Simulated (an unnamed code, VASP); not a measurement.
SrVO3: VASP beside the unnamed code

```
Sr V O
1.0
     3.84090    0.00000    0.00000
     0.00000    3.84090    0.00000
     0.00000    0.00000    3.84090
Sr V O
1 1 3
Direct
  0.50000 0.50000 0.50000
  0.00000 0.00000 0.00000
  0.50000 0.00000 0.00000
  0.00000 0.50000 0.00000
  0.00000 0.00000 0.50000
```

Alike in both runs: task single point; functional PBEsol; k mesh 5 × 5 × 5; occupations gaussian, width 0.05 eV; collinear spin; Hubbard terms V d U = 8.0 eV.

```csv
,VASP,unnamed code
version,VASP 6.6.1,unnamed code
potentials or method,"VASP PAW PBE potentials, release 64 (Sr_sv, V_sv, O)","scalar-relativistic, plane waves, PAW"
plane-wave cutoff (eV),520,420
valence electrons in the cell,41,41
```

|  | VASP | unnamed code | unnamed code less VASP |
| --- | --- | --- | --- |
| gap on the k mesh at the Fermi level (eV) | none | 1.29 | - |
| pressure (GPa) | 6.8 | 3.4 | -3.38 |
| largest component of the traceless stress (GPa) | 0.12 | 6.92 | +6.802 |
| net moment per atom (μB) | 0.20 | 0.20 | 0.000 |
| size of the moment on the site where the two differ most (μB) | 1.32 | 0.84 | -0.487 |

Site moments also hang on the region over which each program counts them. The programs project onto different local orbitals, so the same U acts differently. A gap of «none» marks a metal or a gap that the smearing closes. The unnamed code warned: «symmetry_narrowed_by_occupation_matrices».

Caveats: the PAW data sets were made with another functional, which shifts forces and pressure a little (VASP). The state reached can hang on the start; a lower one may exist.

How long it took:

|  | VASP | unnamed code |
| --- | --- | --- |
| wall time | not given | 2.4 s |
| run on | 1 core | 4 threads |
| processor | AMD EPYC 7R43 (Zen 3) | Intel Xeon Platinum 8581C (Emerald Rapids) |
| launch command | `mpirun -np 1 vasp_std > vasp.out` | `dft run input.yaml --threads 4 --pin off --max-ram 6144MiB --backend cpu --events-out ev --progress --plain --runs-dir out` |

Each time is that of a single run on a shared host, so it is rough. A run may also have computed things that aren't shown. The unnamed code was a development build.
